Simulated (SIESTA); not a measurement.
The system is TiPd.

```
CELL_PARAMETERS angstrom
2.78078 0.00000 0.00000
0.00000 4.55759 0.00000
-0.25839 0.00000 4.88431
ATOMIC_POSITIONS crystal
Pd 0.51180 0.25000 0.18446
Pd 0.48820 0.75000 0.81554
Ti 0.95479 0.25000 0.70033
Ti 0.04521 0.75000 0.29967
```

The cell comes from a database or a generator and needn't be the stable form of this composition.

```yaml
Program: SIESTA 5.4.2
Task: single point
Functional: PBEsol
Potentials_or_basis: PseudoDojo 0.4 standard (PBEsol files)
Basis: DZP (energy shift 0.003 Ry; two zetas on semicore shells)
Grid_cutoff: 800 Ry
Energy_shift: 0.003 Ry
k_mesh: 10 × 6 × 6
Occupations: fermi-dirac, width 0.05 eV
Spin: no spin polarisation
```

On this cell: pressure -3.8 GPa; largest force 0.052 eV/Å; band gap on the k mesh none (metal or under the smearing width).

The same run follows on a disturbed copy (atoms moved at random, drawn with an rms of 0.05 Å):

```
Pd Ti
1.0
     2.78078    0.00000    0.00000
     0.00000    4.55759    0.00000
    -0.25839    0.00000    4.88431
Pd Ti
2 2
Cartesian
  1.4060 1.1509 0.9557
  1.1551 3.4553 3.9801
  2.5308 1.1709 3.4200
  0.0306 3.4333 1.3982
```

Task: What does the disturbed cell give?

Result: The energy (extrapolated to zero smearing) moves by +5.7 meV/atom; pressure -3.2 GPa; largest force 0.395 eV/Å; band gap on the k mesh none (metal or under the smearing width).

Forces in eV/Å, atoms in the order of the input:
```
Pd  -0.091  0.051 -0.326
Pd   0.041 -0.056 -0.184
Ti  -0.029  0.012  0.123
Ti   0.077 -0.006  0.388
```

Stress tensor (GPa, compression positive):
```
-2.55  0.01  0.87
 0.01 -2.95  0.07
 0.87  0.07 -4.23
```

Caveats: the basis of atomic orbitals isn't converged, which shifts pressures, moduli and gaps.

Time and hardware: of two timed runs behind this (PBEsol single point; inputs of 4 atoms), the shorter took 2.7 min of wall time and the longer 2.8 min, on one thread of Intel Xeon Platinum 8488C (Sapphire Rapids). Launch command of the longer: `siesta TiPd.fdf > TiPd.out 2>&1`. The hosts were shared, so the times are rough.
